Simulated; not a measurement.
## CdO under changes of volume

One of the cells (16.468 Å³/atom); the others are scaled copies at fixed shape and fractional positions:

```
Cd O
1.0
     3.64389    0.00000    0.00000
    -1.82195    3.15571    0.00000
     0.00000    0.00000    5.72849
Cd O
2 2
Direct
  0.33333 0.66667 0.99866
  0.66667 0.33333 0.49866
  0.33333 0.66667 0.38624
  0.66667 0.33333 0.88624
```

Measurements of this composition are mostly on another form, of space group No. 225.

```yaml
Program: an electronic-structure code
Functional: PBE
Potentials_or_basis: all-electron LAPW, scalar-relativistic
Cutoff: 352 eV (chosen from the basis error)
Basis_error_allowed: 0.001 eV/atom
k_mesh: 8 × 8 × 5
Occupations: fermi-dirac, width 0.05 eV
Spin: no spin polarisation
```

```tsv
volume (Å³/atom)	energy over the lowest point (meV/atom)	pressure (GPa)	largest force (eV/Å)
15.480	40.95	10.0	0.034
15.809	23.21	7.3	0.024
16.139	10.83	4.8	0.016
16.468	3.27	2.6	0.007
16.797	0.00	0.6	0.001
17.127	0.59	-1.2	0.008
17.456	?	?	?
```

Problem. What does the run at 17.456 Å³/atom give?

Solution. Energy over the lowest point 4.64 meV/atom; pressure -2.7 GPa; largest force 0.015 eV/Å.

Worked out: A Birch-Murnaghan fit of order 3 (a polynomial in V^(-2/3)) to the other rows has its minimum at 16.91 Å³/atom with B0 = V·E''(V) = 92 GPa and B' = 4.7 at fixed shape and positions, which overstates the stiffness. It gives 4.61 meV/atom at 17.456 Å³/atom, against the run's 4.64, and -dE/dV = -2.7 GPa, against -2.7.

Energies are extrapolated to zero smearing.

Run times: 7 timed runs behind this (PBE single point; inputs of 4 atoms) needed 32 to 33 s of wall time each (median 32 s), on 2 threads of Arm Neoverse V1. Launch command: `dft run input.yaml --threads 2 --pin off --max-ram 6144MiB --backend cpu --events-out ev --progress --plain --runs-dir out`. The hosts were shared, and the program was a development build.
